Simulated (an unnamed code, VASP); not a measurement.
# Two plane-wave programs on Ni

```xyz
1
Lattice="0.0000 1.7598 1.7598 1.7598 0.0000 1.7598 1.7598 1.7598 0.0000" Properties=species:S:1:pos:R:3 pbc="T T T"
Ni    0.0000    0.0000    0.0000
```

Alike in both runs: task relaxation of cell and atoms; functional PBE; k mesh 18 × 18 × 18; occupations gaussian, width 0.1 eV; collinear spin.

|  | VASP | unnamed code |
| --- | --- | --- |
| version | VASP 6.6.1 | unnamed code |
| potentials or method | VASP PAW PBE potentials, release 64 (Ni) | scalar-relativistic, plane waves, PAW |
| plane-wave cutoff (eV) | 600 | 420 |
| valence electrons in the cell | 10 | 18 |

```tsv
	VASP	unnamed code	unnamed code less VASP
gap on the k mesh at the Fermi level, each at its own relaxed structure (eV)	none	none	-
net moment per atom (μB)	0.62	0.62	+0.005
size of the moment on the site where the two differ most (μB)	0.63	0.66	+0.033
relaxed volume (Å³/atom)	10.87	10.88	+0.008
relaxed cell length with the largest relative difference (Å)	2.487	2.487	+0.0006
```

Site moments also hang on the region over which each program counts them. A gap of «none» marks a metal or a gap that the smearing closes. The two sets of potentials don't hold the same shells in valence.

Time and hardware:

|  | VASP | unnamed code |
| --- | --- | --- |
| wall time | not given | 12 s |
| run on | 1 core | 2 threads |
| processor | Intel Xeon Platinum 8375C (Ice Lake) | Arm Neoverse V1 |
| launch command | `mpirun -np 1 vasp_std > vasp.out` | `dft run input.yaml --threads 2 --pin off --max-ram 5120MiB --backend cpu --events-out ev --progress --plain --runs-dir out` |

Each run was timed once on a host shared with other jobs, which can slow it. The unnamed code's time covers its whole relaxation, of 4 steps. The unnamed code was a development build.
